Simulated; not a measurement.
# RbCl (Pm-3m) under strain

A 2-atom cell of RbCl from a published structure, relaxed with r2SCAN. The symmetry is Pm-3m (No. 221, cubic); conventional cell a = 3.932 Å, 30.41 Å³ an atom. Rb has 8 Cl at 3.41 Å; Cl has 8 Rb at 3.41 Å.

The axes x, y and z are those of this cell:
```xyz
2
Lattice="3.9325 0.0000 0.0000 0.0000 3.9325 0.0000 0.0000 0.0000 3.9325" Properties=species:S:1:pos:R:3 pbc="T T T"
Rb    0.0000    0.0000    0.0000
Cl    1.9662    1.9662    1.9662
```

Unstrained: PBE gives an indirect gap of 4.983 eV, from M to Γ; the least direct gap is 5.074 eV at Γ. With r2SCAN the valence top lies at M and the conduction bottom at Γ, 5.761 eV higher; the smallest vertical gap, at Γ, is 5.853 eV. With HSE06 the valence top lies at M and the conduction bottom at Γ, 6.323 eV higher; the smallest vertical gap, at Γ, is 6.420 eV. Meshes: PBE 6×6×6, r2SCAN 6×6×6, HSE06 4×4×4. Strains are changes of length per length. After each strain the atoms were relaxed again with r2SCAN within the symmetry that the strain leaves, so tilts or polar shifts that break it weren't tested; points keep the names that they have in the unstrained zone. No spin polarisation; the structure comes from an open crystallographic database, the properties from the calculation.

Changes of the least gap in eV (an overlap counts as a negative gap):

| strain | volume change (%) | space group | PBE | r2SCAN | HSE06 | G0W0@PBE (mesh) | energy rise, r2SCAN (meV/atom) |
| --- | --- | --- | --- | --- | --- | --- | --- |
| biaxial +3.47 % in x and y, z held | +7.1 | P4/mmm | -0.393 | -0.422 | -0.418 | -0.38 | 11.2 |
| uniaxial +5.42 % along z | +5.4 | P4/mmm | -0.336 | -0.363 | -0.357 | -0.33 | 11.6 |
| uniaxial +1.37 % along y | +1.4 | P4/mmm | -0.082 | -0.088 | -0.087 | -0.08 | 0.8 |
| uniaxial -1.88 % along x | -1.9 | P4/mmm | +0.029 | +0.034 | +0.035 | +0.02 | 1.6 |

Unstrained, G0W0@PBE with 253 empty bands, a screening cutoff of 150 eV and a 4×4×4 mesh gives 7.51 eV on its mesh; the band count follows the volume. G0W0 values are finite-basis, finite-mesh values.

Biaxial +3.47 % in x and y, z held. HSE06: the gap goes from 6.323 to 5.905 eV (-0.418 eV). Stress change with r2SCAN, compression positive: xx -1.57, yy -1.57, zz -0.41 GPa.

Uniaxial +5.42 % along z, other directions held. HSE06: the gap goes from 6.323 to 5.966 eV (-0.357 eV); the M points, equivalent before, split by 195 meV, and the valence top lies at those like (0, 1/2, 1/2). Stress change with r2SCAN, compression positive: xx -0.35, yy -0.35, zz -2.18 GPa.

Uniaxial +1.37 % along y, other directions held. HSE06: the gap goes from 6.323 to 6.236 eV (-0.087 eV). Stress change with r2SCAN, compression positive: xx -0.11, yy -0.60, zz -0.11 GPa.

Uniaxial -1.88 % along x, other directions held. HSE06: the gap goes from 6.323 to 6.358 eV (+0.035 eV); the M points, equivalent before, split by 80 meV, and the valence top lies at those like (0, 1/2, 1/2). Stress change with r2SCAN, compression positive: xx +0.88, yy +0.18, zz +0.18 GPa.

The meshes of the hybrids are coarse, so their gaps aren't converged to the digits shown.

Cost: 20 timed runs behind this (inputs of 2 atoms) needed 0.63 to 62 s of wall time each (median 6 s), on 4 threads of Arm Neoverse V1. For example: PBE single point (5 runs), 0.63 to 0.97 s each; r2SCAN single point (5 runs), 1.4 to 2.2 s each; HSE06 single point (5 runs), 9.8 to 12 s each. Launch command: `dft run input.yaml --threads 4 --pin off --max-ram 4608MiB --backend cpu --events-out ev --progress --plain --runs-dir out`. The times give a sense of scale, and aren't a controlled comparison. The hosts were shared, and the program was a development build.
